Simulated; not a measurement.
Take a crystal in which Sr has been replaced by Ba on all its sites, with the cell rescaled by a rough guess (in some cases also distorted within its space group) and nothing relaxed:

```
Ba Ga H
1.0
     4.35286    0.00000    0.00000
    -2.17643    3.76968    0.00000
     0.00000    0.00000    4.65585
Ba Ga H
1 2 2
Direct
  0.00000 0.00000 0.00000
  0.33333 0.66667 0.46560
  0.66667 0.33333 0.53440
  0.33333 0.66667 0.10670
  0.66667 0.33333 0.89330
```

These are results of an electronic-structure code, DFT PBEsol, scalar-relativistic, plane waves, PAW, not measurements.

Cutoff 420 eV; k points 9×9×8 on the computed 5-atom cell (Γ-centred); Gaussian smearing, width 0.10 eV; no spin polarisation.

(1) What pressure does the cell carry?

(2) Is it a metal on this mesh?

(3) What is its energy against the elements in their standard states?

Spin-orbit coupling is left out, which matters for the bands of heavy elements.

Answers

(1) The pressure is 5.3 GPa (positive in compression), so the cell would expand.

(2) Yes, a band crosses the Fermi level.

(3) -0.486 eV/atom at this unrelaxed geometry, with the elements in the same functional.

Cost: 4 timed runs behind this took 3.8 to 9.8 s of wall time each, on 1 to 4 threads (processor not recorded). For example: PBEsol single point, 9.8 s on one thread. The program was a development build.
